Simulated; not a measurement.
# TiAs (P6_3/mmc): a series of runs, part 2 of 2

The steps go on from the part before.

### 4 Projected density of states, r2SCAN+U

File input.yaml:

```yaml
crystal:
  lattice:
    - [3.6801875022, 0.0, 0.0]
    - [-1.8400937511, 3.1871358676, 0.0]
    - [0.0, 0.0, 6.02366704]
  atoms:
    - { symbol: As, position: [0.3333333333, 0.6666666667, 0.25] }
    - { symbol: As, position: [0.6666666667, 0.3333333333, 0.75] }
    - { symbol: Ti, position: [0.0, 0.0, 0.0] }
    - { symbol: Ti, position: [0.0, 0.0, 0.5] }
hamiltonian:
  xc: r2scan
  pseudopotentials: { kind: paw }
  hubbard: { sites: [{ species: Ti, l: d, u_eff: 5.0 }] }
kpoints:
  mp_grid: { grid: [8, 8, 5] }
scf:
  occupations: { method: fermi_dirac, width: 0.05 }
  n_extra_bands: 10
output:
  forces: true
  stress: true
  eigenvalues: true
  dos: { projected: true, de: 0.05, nscf_kmesh: { grid: [12, 12, 8] } }
```

Potentials or basis: built-in PAW.

The run is started by

```sh
> dft run input.yaml --threads 2 --pin off --max-ram 5632MiB --backend cpu --events-out ev --progress --plain --runs-dir out
```

Output:

```text
Warning: RAYON_NUM_THREADS=2 ignored (pool sized by the plan → 2); use --threads N
As: projections on atomic orbitals take those of the free atom [Ar] 3d10 4s2 4p3, of charge +0.00 (hamiltonian.pseudopotentials.projection_atoms); the dataset's partial waves leave at most 1.7e-6 of an orbital's norm unspanned inside its sphere
Ti: projections on atomic orbitals take those of the free atom [Ne] 3s2 3p6 3d2 4s2, of charge +0.00 (hamiltonian.pseudopotentials.projection_atoms); the dataset's partial waves leave at most 4.1e-7 of an orbital's norm unspanned inside its sphere
scf.n_extra_bands = 10 over 27 filled bands (N_el = 54.0): the run solves 37 bands
Engine: dft, x86_64-unknown-linux-gnu
Pseudopotentials: kind: paw
Pseudopotential: As, paw, valence charge 15, recommended cutoff 500 eV (meta_gga), As.paw
Pseudopotential: Ti, paw, valence charge 12, recommended cutoff 500 eV (meta_gga), Ti.paw
Functional definition: r2SCAN
  parameter k0 = 0.174
  parameter k1 = 0.065
  parameter a1 = 4.9479
  exchange = r2scan_x(k0 = k0, k1 = k1, a1 = a1)
  correlation = r2scan_c
Crystal: 4 atoms, lattice volume = 70.653 Å³
Basis set: ecut = 500 eV, 1785 PW (Γ), exchange–correlation on 108×108×180 points (64 copies of the dense FFT grid, shifted against one another)
Bands: 37, of which v1, the nominal top of the filled ones, is band 27 counted from 1 (26 counted from 0)
Symmetry: 24 space group operations
Space group: P63/mmc (ITA 194), of the structure as read, at distance tolerance 4.1e-5 Å
k-points: 30 of 320
Non-local potential: As, projectors of the file, l = 0: 2, l = 1: 2, l = 2: 3, l = 3: 1
Non-local potential: Ti, projectors of the file, l = 0: 3, l = 1: 2, l = 2: 3, l = 3: 1
PAW form: soft (Blöchl's): semilocal exchange-correlation on the pseudo side does not see the compensation charge
PAW frozen core: As, regenerated for the run's functional (the file was generated under x = pbe(κ = 0.804, μ = 0.2195149727645171), c = pbe(β = 0.06672455060314922))
PAW frozen core: Ti, regenerated for the run's functional (the file was generated under x = pbe(κ = 0.804, μ = 0.2195149727645171), c = pbe(β = 0.06672455060314922))
PAW one-centre angular grid: As, 590 points (default); XC on 160 Gauss nodes
PAW one-centre angular grid: Ti, 590 points (default); XC on 160 Gauss nodes
Initial density: superposition of atomic densities (chi_scale 0.1, normalization cell, long waves of neutral atoms under a Hubbard term (reshape's long-wave potential 0.00 eV rms, cloud 2.79 Å wide))
Initial wavefunctions: pseudopotential atomic-orbital guess
Functional: x = r2scan, c = r2scan; τ floored in thin density (d = 2e-4 eV/Å³)
iter 1 solved again at ethr=3.00e-3 eV; its pass at ethr=3.10e-3 eV (dr2=1.62e0 eV) is discarded
SCF iter   1: F=—  HF=-14731.735504 eV  |F-HF|=—  |Δ(HF+E_count)|=         —  Δρ=4.89e-2  dr2=1.63e0  dr2_τ=5.24e-2  ethr=3.00e-3  ⟨swp⟩=1.2  Hψ=5163  notcnv=0
preconditioner: auto → Kerker (q_TF=auto, 2.609 Å⁻¹)  [metal: Δε(μ)=0.016 eV  Ē_g=8.060 eV  σ=0.050 eV  W_gap=0.08  n_scr=22 (ndim 8)  ℏωp=18.7 eV  f_vac=0.000  D(μ)=3.92/eV (n_scr^D=36)]
SCF iter   2: F=—  HF=-14732.107923 eV  |F-HF|=—  |Δ(HF+E_count)|=   3.72e-1  Δρ=2.90e-2  dr2=4.75e-1  dr2_τ=2.14e-2  ethr=3.00e-3  ⟨swp⟩=2.4  Hψ=1724  notcnv=0
SCF iter   3: F=—  HF=-14732.508211 eV  |F-HF|=—  |Δ(HF+E_count)|=   4.00e-1  Δρ=1.79e-2  dr2=1.98e-1  dr2_τ=3.53e-3  ethr=8.80e-4  ⟨swp⟩=2.1  Hψ=1605  notcnv=0  defer=36
SCF iter   4: F=—  HF=-14732.730027 eV  |F-HF|=—  |Δ(HF+E_count)|=   2.22e-1  Δρ=4.95e-3  dr2=1.67e-2  dr2_τ=5.84e-4  ethr=3.67e-4  ⟨swp⟩=2.3  Hψ=2118  notcnv=0  defer=38
SCF iter   5: F=—  HF=-14732.736692 eV  |F-HF|=—  |Δ(HF+E_count)|=   6.67e-3  Δρ=2.90e-3  dr2=7.46e-3  dr2_τ=2.19e-4  ethr=3.10e-5  ⟨swp⟩=2.0  Hψ=2300  notcnv=0  defer=46
SCF iter   6: F=—  HF=-14732.735360 eV  |F-HF|=—  |Δ(HF+E_count)|=   1.33e-3  Δρ=1.69e-3  dr2=2.29e-3  dr2_τ=3.26e-5  ethr=1.38e-5  ⟨swp⟩=2.0  Hψ=1739  notcnv=0  defer=46
SCF iter   7: F=—  HF=-14732.735507 eV  |F-HF|=—  |Δ(HF+E_count)|=   1.47e-4  Δρ=4.65e-4  dr2=2.01e-4  dr2_τ=5.95e-6  ethr=4.24e-6  ⟨swp⟩=3.0  Hψ=2126  notcnv=0  defer=46
SCF iter   8: F=—  HF=-14732.735534 eV  |F-HF|=—  |Δ(HF+E_count)|=   2.68e-5  Δρ=9.44e-5  dr2=8.83e-6  dr2_τ=2.63e-7  ethr=3.72e-7  ⟨swp⟩=2.0  Hψ=1716  notcnv=0  defer=46
SCF iter   9: F=—  HF=-14732.735535 eV  |F-HF|=—  |Δ(HF+E_count)|=   1.51e-6  Δρ=3.20e-5  dr2=7.76e-7  dr2_τ=2.43e-8  ethr=1.63e-8  ⟨swp⟩=2.0  Hψ=1365  notcnv=0  defer=46
SCF iter  10: F=-14732.735536 eV  HF=-14732.735536 eV  |F-HF|=1.80e-8  |Δ(HF+E_count)|=   4.01e-7  Δρ=5.41e-6  dr2=1.86e-8  dr2_τ=6.65e-10  ethr=1.85e-10  ⟨swp⟩=8.1  Hψ=4227  notcnv=0
SCF 1 converged in 10 iterations: F = -14732.735536 eV  dr2 = 1.86e-8
NSCF: frozen V_eff on 95 k-points
SCF converged after 10 iterations
Free energy (F): -14732.735536 eV
Harris-Foulkes:  -14732.735536 eV  (|F-HF|=1.80e-8)
Internal energy: -14732.722531 eV  (E = F + TS)
E sigma→0 (E₀):  -14732.729033 eV
Entropy (-TS):   -0.013005 eV (-3.251 meV/atom)
Fermi energy:    13.968778 eV
--- Per-component energies (eV) ---
  E_band       = -743.919050
  E_kinetic    = 756.162407
  E_local      = -4718.390416  (includes V_loc(G=0)·N_el)
  E_nonlocal   = -1327.258492
  E_hartree    = 2436.368685
  E_xc         = -339.056281
  E_vxc        = -440.359660  (∫ρ·V_xc dr)
  E_hubbard    = 8.414543  (on-site DFT+U / exact-exchange correction)
  E_vhub       = 3.433806  (the Hubbard potential's part of the band-sum identity)
  E_paw        = -5807.338679  (= ΣΔE_a)
  E_vpaw       = 82.882515  (= ΣTr[D̂ρ^β])
  E_aug_tail   = 0.000160  (compensation charges beyond the density's cutoff)
  E_vtau       = 26.871662  (kinetic-family band-sum trace: ∫τ·v_τ [+ j·A + Jᵃ·Aᵃ] dr)
  E_ewald      = -5738.202728
  E_core_change = -3.421730  (= ΣΔE_core)
  E_smearing   = -0.013005  (= −TS)
  E_closure    = -0.000000  (closes the sum)
  Σ components = -14732.735536   (vs F -14732.735536, Δ=0.00e0)
--- Forces (eV/Å), atoms counted from 1 ---
  atom   1  As     0.00000000    -0.00000000     0.00000000
  atom   2  As    -0.00000000     0.00000000     0.00000000
  atom   3  Ti     0.00000000     0.00000000     0.00000000
  atom   4  Ti    -0.00000000     0.00000000     0.00000000
  max |Σ_I F_I| component: 8.67e-19 eV/Å
--- Stress (GPa, compression-positive) ---
       11.231583       0.000000       0.000000
       -0.000000      11.231583       0.000000
        0.000000       0.000000       1.673836
  P = ⅓ Tr σ = 8.0457 GPa (80.457 kbar)
--- Band table (eV; the first three rows and the last of 30) ---
  k-point 0: bands = ["-47.0696", "-47.0421", "-22.5017", "-22.5017", "-22.4900", "-22.4900", "-22.2575", "-22.2468", "-22.2468", "-22.2380", "-22.2147", "-22.2147", "-22.1421", "-22.1421", "-22.1317", "-22.1317", "-21.9787", "-21.7132", "0.0434", "2.3088", "7.0186", "10.6851", "10.6851", "11.4048", "14.0290", "14.0290", "14.1733", "14.2157", "14.2157", "14.9187", "14.9187", "15.9125", "16.4677", "16.4677", "18.1149", "18.9416", "18.9416"]
  k-point 1: bands = ["-47.0668", "-47.0446", "-22.5005", "-22.5005", "-22.4911", "-22.4911", "-22.2540", "-22.2437", "-22.2437", "-22.2389", "-22.2176", "-22.2176", "-22.1412", "-22.1412", "-22.1328", "-22.1328", "-21.9556", "-21.7401", "0.1938", "1.9655", "7.5745", "10.8352", "10.8352", "11.2336", "12.9628", "12.9628", "13.8004", "15.0268", "15.0268", "15.3504", "15.3504", "15.3730", "16.3421", "16.3421", "18.6167", "18.6842", "18.6842"]
  k-point 2: bands = ["-47.0598", "-47.0513", "-22.4976", "-22.4976", "-22.4940", "-22.4940", "-22.2473", "-22.2419", "-22.2355", "-22.2355", "-22.2255", "-22.2255", "-22.1387", "-22.1387", "-22.1355", "-22.1355", "-21.8921", "-21.8094", "0.6261", "1.2731", "8.8666", "10.3171", "11.2794", "11.2794", "11.9996", "11.9996", "13.7440", "14.4355", "15.3257", "15.3257", "15.7080", "15.7080", "16.8635", "16.8635", "17.9393", "17.9393", "19.6088"]
  k-point 29: bands = ["-47.0549", "-47.0463", "-22.5309", "-22.5262", "-22.4594", "-22.4563", "-22.2897", "-22.2864", "-22.2336", "-22.2335", "-22.2290", "-22.2201", "-22.2052", "-22.2017", "-22.1616", "-22.1515", "-21.8238", "-21.7497", "2.4580", "2.4871", "8.3955", "8.6605", "9.4224", "9.9579", "10.7883", "10.8060", "13.5397", "14.0173", "15.2651", "15.4343", "15.5250", "15.5444", "16.4929", "16.6033", "18.3451", "18.4233", "20.0032"]
Occupation matrices written to <dir>
```

occupation_matrices:

```text
# The occupation matrices of the corrected shells as a run of the program 0.0.0 ended. An entry of
# hamiltonian.hubbard.sites starts from them by `starting_ns: <path of this file>`, where that key's refused
# combinations let it.
# Free energy -14732.735536 eV.
[... 27 lines left out ...]
  site3_d:
    matrix:
      - [0.5413908482699745, 6.203161496070164e-20, -6.43913797137794e-18, 5.767208056654249e-17, 5.716571005740034e-19]
      - [6.203161496070164e-20, 0.21940599931356022, -4.916600078606574e-20, 5.5780759878848e-20, -0.10502416036230255]
      - [-6.7282585507074075e-18, 1.859663499427827e-20, 0.21940599931356028, -0.10502416036230255, 1.148933741457184e-19]
      - [5.94068040425193e-17, -3.456942116161071e-20, -0.10502416036230255, 0.17965162159544862, 9.437266873262385e-20]
      - [5.716571005740034e-19, -0.10502416036230255, -6.580698793519903e-20, -3.3930820026157793e-19, 0.17965162159544854]
```

Run time: 6.7 s. Hardware: 2 threads of Intel Xeon 6975P-C (Granite Rapids), shared host; peak memory 0.67 GiB.

Results:

```
Free energy                          : -14732.7355 eV
Pressure                             : 8.0 GPa
Band gap on the k mesh               : none (metal or under the smearing width)
Density of states at the Fermi level : 1.34 states/eV per cell
```

States per cell in windows of 1 eV (zero at the Fermi level; states under -8 eV left out):
| from (eV) | total | Ti 3d | As 4p | Ti 4s | As 4s | Ti 3s | Ti 3p |
| --- | --- | --- | --- | --- | --- | --- | --- |
| -8.0 | 0.00 | 0.00 | 0.00 | 0.00 | 0.00 | 0.00 | 0.00 |
| -7.0 | 0.30 | 0.05 | 0.19 | 0.05 | 0.01 | 0.01 | 0.00 |
| -6.0 | 2.31 | 0.33 | 1.57 | 0.27 | 0.07 | 0.04 | 0.02 |
| -5.0 | 1.64 | 0.31 | 1.14 | 0.08 | 0.06 | 0.02 | 0.01 |
| -4.0 | 4.50 | 1.51 | 2.80 | 0.06 | 0.03 | 0.01 | 0.03 |
| -3.0 | 2.74 | 1.15 | 1.52 | 0.01 | 0.01 | 0.00 | 0.01 |
| -2.0 | 1.12 | 0.68 | 0.41 | 0.01 | 0.01 | 0.00 | 0.00 |
| -1.0 | 1.32 | 0.99 | 0.28 | 0.02 | 0.01 | 0.00 | 0.00 |
| 0.0 | 2.12 | 1.82 | 0.19 | 0.05 | 0.01 | 0.00 | 0.00 |
| 1.0 | 7.00 | 6.05 | 0.51 | 0.09 | 0.12 | 0.00 | 0.00 |
| 2.0 | 3.98 | 3.35 | 0.39 | 0.04 | 0.13 | 0.00 | 0.00 |
| 3.0 | 3.63 | 2.14 | 0.96 | 0.15 | 0.17 | 0.00 | 0.00 |
| 4.0 | 1.46 | 0.66 | 0.50 | 0.09 | 0.03 | 0.00 | 0.00 |
| 5.0 | 0.94 | 0.11 | 0.11 | 0.28 | 0.02 | 0.02 | 0.00 |
| 6.0 | 0.89 | 0.06 | 0.07 | 0.18 | 0.02 | 0.01 | 0.00 |
| 7.0 | 0.04 | 0.00 | 0.00 | 0.01 | 0.00 | 0.00 | 0.00 |

Eigenvalues of the final occupation matrices:
| site | spin | trace | eigenvalues |
| --- | --- | --- | --- |
| site 1 | 1 | 1.34 | 0.09 0.09 0.31 0.31 0.54 |
| site 2 | 1 | 1.34 | 0.09 0.09 0.31 0.31 0.54 |

Caveat: U without spin polarisation on a metal has little footing; the PAW data sets come from PBE, with cores solved anew for the run's functional, which leaves a small shift of forces and pressure; the U is typed as a test and isn't derived for this compound; the density of states is complete only up to the lowest level of the last band computed.

### 5 Projected density of states, r2SCAN+U

input.yaml: that of step 4 with these lines changed.

```diff
@@ -13,3 +13,3 @@
   pseudopotentials: { kind: paw }
-  hubbard: { sites: [{ species: Ti, l: d, u_eff: 5.0 }] }
+  hubbard: { sites: [{ species: Ti, l: d, u_eff: 6.0 }] }
 kpoints:
```

The run is started by

```sh
> dft run input.yaml --threads 2 --pin off --max-ram 5632MiB --backend cpu --events-out ev --progress --plain --runs-dir out
```

Wall time 6.6 s (2 threads of Intel Xeon 6975P-C (Granite Rapids), shared host); peak memory 0.67 GiB.

The run converged. Its results:

| Property | Result |
| --- | --- |
| Free energy | -14731.0971 eV |
| Pressure | 10.5 GPa |
| Band gap on the k mesh | none (metal or under the smearing width) |
| Density of states at the Fermi level | 1.34 states/eV per cell |

Stress tensor (GPa, compression positive):
```
14.52  0.00  0.00
 0.00 14.52  0.00
 0.00  0.00  2.34
```

Levels at points of the mesh, in eV from the Fermi level:
```csv
k point,band 24,band 25,band 26,band 27,band 28,band 29,band 30,band 31
"(0.00, 0.00, 0.00)",-2.74,0.35,0.40,0.40,0.42,0.42,1.53,1.53
"(0.00, -0.50, 0.00)",-3.75,-2.87,-2.02,-2.01,0.65,1.26,1.64,2.37
```

States per cell in windows of 1 eV (zero at the Fermi level; states under -8 eV left out):
```tsv
from (eV)	total	Ti 3d	As 4p	Ti 4s	As 4s	Ti 3s	Ti 3p
-8.0	0.00	0.00	0.00	0.00	0.00	0.00	0.00
-7.0	0.33	0.05	0.20	0.06	0.01	0.01	0.00
-6.0	2.28	0.33	1.54	0.27	0.07	0.04	0.02
-5.0	1.67	0.32	1.17	0.08	0.06	0.02	0.02
-4.0	4.25	1.49	2.57	0.05	0.02	0.01	0.03
-3.0	2.92	1.18	1.67	0.01	0.01	0.00	0.01
-2.0	1.42	0.83	0.54	0.01	0.01	0.00	0.00
-1.0	1.24	0.86	0.32	0.02	0.01	0.00	0.00
0.0	1.89	1.55	0.25	0.04	0.01	0.00	0.00
1.0	5.06	4.33	0.34	0.08	0.11	0.00	0.00
2.0	3.99	3.43	0.32	0.04	0.08	0.00	0.00
3.0	5.00	3.59	0.86	0.15	0.20	0.01	0.00
4.0	2.08	1.04	0.63	0.12	0.04	0.01	0.00
5.0	0.97	0.13	0.12	0.27	0.02	0.02	0.00
6.0	0.86	0.06	0.07	0.17	0.02	0.01	0.00
7.0	0.03	0.00	0.00	0.00	0.00	0.00	0.00
```

Eigenvalues of the final occupation matrices:
```tsv
site	spin	trace	eigenvalues
site 1	1	1.32	0.07 0.07 0.29 0.29 0.58
site 2	1	1.32	0.07 0.07 0.29 0.29 0.58
```

Caveat: U without spin polarisation on a metal has little footing; the PAW data sets come from PBE, with cores solved anew for the run's functional, which leaves a small shift of forces and pressure; the U is typed as a test and isn't derived for this compound; the density of states is complete only up to the lowest level of the last band computed.

### 6 Projected density of states, r2SCAN+U

input.yaml: that of step 5 with these lines changed.

```diff
@@ -13,3 +13,3 @@
   pseudopotentials: { kind: paw }
-  hubbard: { sites: [{ species: Ti, l: d, u_eff: 6.0 }] }
+  hubbard: { sites: [{ species: Ti, l: d, u_eff: 8.0 }] }
 kpoints:
@@ -24 +24,5 @@
   dos: { projected: true, de: 0.05, nscf_kmesh: { grid: [12, 12, 8] } }
+  write_density: true
+  write_potential: true
+  elf: true
+  volumetric_format: npy
```

Potentials or basis: built-in PAW.

The run is started by

```sh
> dft run input.yaml --threads 2 --pin off --max-ram 5632MiB --backend cpu --events-out ev --progress --plain --runs-dir out
```

Wall time 7 s (2 threads of Intel Xeon 6975P-C (Granite Rapids), shared host); peak memory 0.7 GiB.

The run converged. Its results:

| Property | Result |
| --- | --- |
| Free energy | -14728.0662 eV |
| Pressure | 15.4 GPa |
| Band gap on the k mesh | none (metal or under the smearing width) |
| Density of states at the Fermi level | 1.65 states/eV per cell |

Stress tensor (GPa, compression positive):
```
20.78  0.00  0.00
 0.00 20.78  0.00
 0.00  0.00  4.64
```

Levels at points of the mesh, in eV from the Fermi level:
| k point | band 24 | band 25 | band 26 | band 27 | band 28 | band 29 | band 30 | band 31 |
| --- | --- | --- | --- | --- | --- | --- | --- | --- |
| (0.00, 0.00, 0.00) | -2.33 | 0.75 | 0.80 | 0.80 | 1.37 | 1.37 | 1.49 | 2.80 |
| (0.00, -0.50, 0.00) | -3.31 | -2.16 | -2.15 | -1.63 | 0.48 | 2.18 | 2.51 | 3.48 |

States per cell in windows of 1 eV (zero at the Fermi level; states under -8 eV left out):
```
from (eV)  total  Ti 3d  As 4p  Ti 4s  As 4s  Ti 3s  Ti 3p
     -8.0   0.00   0.00   0.00   0.00   0.00   0.00   0.00
     -7.0   0.10   0.02   0.06   0.02   0.00   0.00   0.00
     -6.0   1.66   0.27   1.04   0.23   0.05   0.04   0.01
     -5.0   1.85   0.33   1.25   0.14   0.08   0.02   0.02
     -4.0   3.11   1.10   1.85   0.05   0.03   0.01   0.03
     -3.0   3.87   1.48   2.27   0.03   0.02   0.00   0.01
     -2.0   2.05   0.88   1.09   0.03   0.02   0.00   0.01
     -1.0   1.44   0.83   0.55   0.03   0.01   0.00   0.00
      0.0   1.73   1.17   0.49   0.03   0.01   0.00   0.00
      1.0   0.71   0.63   0.05   0.01   0.00   0.00   0.00
      2.0   4.49   3.78   0.27   0.09   0.13   0.00   0.00
      3.0   3.85   3.19   0.31   0.07   0.09   0.00   0.00
      4.0   6.17   4.56   0.87   0.24   0.17   0.01   0.00
      5.0   1.49   0.67   0.33   0.17   0.03   0.01   0.00
      6.0   1.29   0.18   0.14   0.27   0.02   0.02   0.00
      7.0   0.21   0.01   0.01   0.03   0.00   0.00   0.00
```

Eigenvalues of the final occupation matrices:
```
  site  spin  trace               eigenvalues
site 1     1   1.28  0.05 0.05 0.26 0.26 0.65
site 2     1   1.28  0.05 0.05 0.26 0.26 0.65
```

Caveat: U without spin polarisation on a metal has little footing; the PAW data sets come from PBE, with cores solved anew for the run's functional, which leaves a small shift of forces and pressure; the U is typed as a test and isn't derived for this compound; the density of states is complete only up to the lowest level of the last band computed.

### 7 Summary

| U | gap on the mesh (eV) | pressure (GPa) |
| --- | --- | --- |
| Ti d U = 3 eV | none | 3.7 |
| Ti d U = 4 eV | none | 5.8 |
| Ti d U = 5 eV | none | 8.0 |
| Ti d U = 6 eV | none | 10.5 |
| Ti d U = 8 eV | none | 15.4 |

Alike in all rows: task projected density of states; level r2SCAN+U; potentials or basis built-in PAW; no spin polarisation; cell as given; k mesh 8 × 8 × 5; cutoff (eV) 500; smearing fermi-dirac 0.05 eV.

Every run on the cell as given and a fine mesh finds a metal.

Caveats: U without spin polarisation on a metal has little footing; the PAW data sets come from PBE, with cores solved anew for the run's functional, which leaves a small shift of forces and pressure; the U is typed as a test and isn't derived for this compound; the density of states is complete only up to the lowest level of the last band computed.

Absolute energies hang on the potentials; compare differences alone.
